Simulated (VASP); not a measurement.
Runs of VASP 6.6.1 on KNiF3. Symmetry: Pm-3m, No. 221, cubic system. Conventional cell: a = 4.000 Å, b = 4.000 Å, c = 4.000 Å, α = 90.00°, β = 90.00°, γ = 90.00°. Around Ni (site symmetry m-3m) lie 6 F at 2.00 Å. F (site symmetry 4/mmm) is surrounded by 2 Ni at 2.00 Å. Around K (site symmetry m-3m) lie 12 F at 2.83 Å. 

| level | spin | U | k mesh | gap on the mesh (eV) | moment (μB) |
| --- | --- | --- | --- | --- | --- |
| PBEsol+U | collinear, ferromagnetic start | Ni d U = 5.5 eV | 8 × 8 × 7 | 5.06 | 0.00 |
| PBEsol | off | - | 6 × 6 × 5 | (b) | - |
| PBEsol+U | collinear, ferromagnetic start | Ni d U = 7.5 eV | 6 × 6 × 5 | 5.12 | 4.00 |
| PBEsol | collinear, ferromagnetic start | - | 6 × 6 × 5 | (a) | 0.00 |

Alike in all rows: task single point; potentials or basis VASP PAW PBE potentials, release 64 (Ni, F, K_sv); cell as given; cutoff (eV) 450; smearing gaussian 0.05 eV.

Estimate the missing entries.

(a) 1.28; (b) none.

Caveats: an odd mesh through Γ misses points on the zone boundary, where band edges often lie (some runs); semilocal functionals often make such compounds metallic where correlation or magnetic order opens a gap, which also shifts bond lengths (some runs).

Wall-clock times with 10 atoms in the input: PBEsol single point (2 runs), 6.6 to 10 min each; PBEsol+U single point (2 runs), 13 to 39 min each. They ran on one MPI rank of Intel Xeon Platinum 8488C (Sapphire Rapids). Launch command: `mpirun -np 1 vasp_std > vasp.out`. Each time covers all that its run computed. The hosts were shared, so the times are rough.
